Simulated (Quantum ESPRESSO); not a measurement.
A run of Quantum ESPRESSO 7.5 is set up as follows.

File run.py:

```python
import numpy as np
from ase.calculators.espresso import Espresso, EspressoProfile
from ase.io import read

atoms = read('POSCAR')

input_data = {
    'control': {'calculation': 'scf', 'prefix': 'pwscf', 'outdir': './tmp', 'tprnfor': True, 'tstress': True, 'disk_io': 'nowf'},
    'system': {'ecutwfc': 55.0, 'ecutrho': 440.0, 'nbnd': 33, 'occupations': 'smearing', 'smearing': 'fd', 'degauss': 0.00367493},
    'electrons': {'conv_thr': 1.8e-09, 'electron_maxstep': 120, 'mixing_beta': 0.5},
}
pseudopotentials = {'O': 'O.pbe-n-kjpaw_psl.0.1.UPF', 'Si': 'Si.pbe-n-rrkjus_psl.1.0.0.UPF'}
profile = EspressoProfile(command='pw.x', pseudo_dir='pseudo')
dft = Espresso(profile=profile, input_data=input_data, pseudopotentials=pseudopotentials, kpts=(6, 6, 5), koffset=(0, 0, 0))
atoms.calc = dft

print(f'energy {atoms.get_potential_energy():.8f} eV')
print('forces (eV/A)')
print(np.round(atoms.get_forces(), 6))
print('stress (eV/A^3, Voigt)')
print(np.round(atoms.get_stress(), 8))
print(f'Fermi level {dft.get_fermi_level():.4f} eV')
```

Contents of POSCAR:

```
SiO2
1.0
    4.9149661767      0.0000000000      0.0000000000
   -2.4574830884      4.2564855678      0.0000000000
    0.0000000000      0.0000000000      5.4313011400
Si O
3 6
Direct
    0.4689114100      0.0000000000      0.3333333333
    0.0000000000      0.4689114100      0.6666666667
    0.5310885900      0.5310885900      0.0000000000
    0.8558288200      0.5866057100      0.8817756867
    0.7307768900      0.1441711800      0.5484423533
    0.4133942900      0.2692231100      0.2151090200
    0.1441711800      0.7307768900      0.4515576467
    0.5866057100      0.8558288200      0.1182243133
    0.2692231100      0.4133942900      0.7848909800
```

Potentials or basis: SSSP 1.3 efficiency PBE.

Launch:

```bash
$ OMP_NUM_THREADS=1 python run.py
```

Question: Estimate the band gap on the k mesh.

Answer: 5.95 eV, indirect (least direct gap 6.26 eV).

Question: What does it give for the pressure?

Answer: 6.0 GPa.

Question: Estimate the largest force.

Answer: 0.314 eV/Å.

Stress tensor (GPa, compression positive):
```
6.02 0.00 0.00
0.00 6.02 0.00
0.00 0.00 5.84
```

Caveat: an odd mesh through Γ misses points on the zone boundary, where band edges often lie. PBE gaps usually lie below the measured ones, often by a third to a half.

Timing: the PBE single point behind this (9 atoms in its input) took 2.3 min on one thread of Arm Neoverse V1. The host was shared with other jobs.
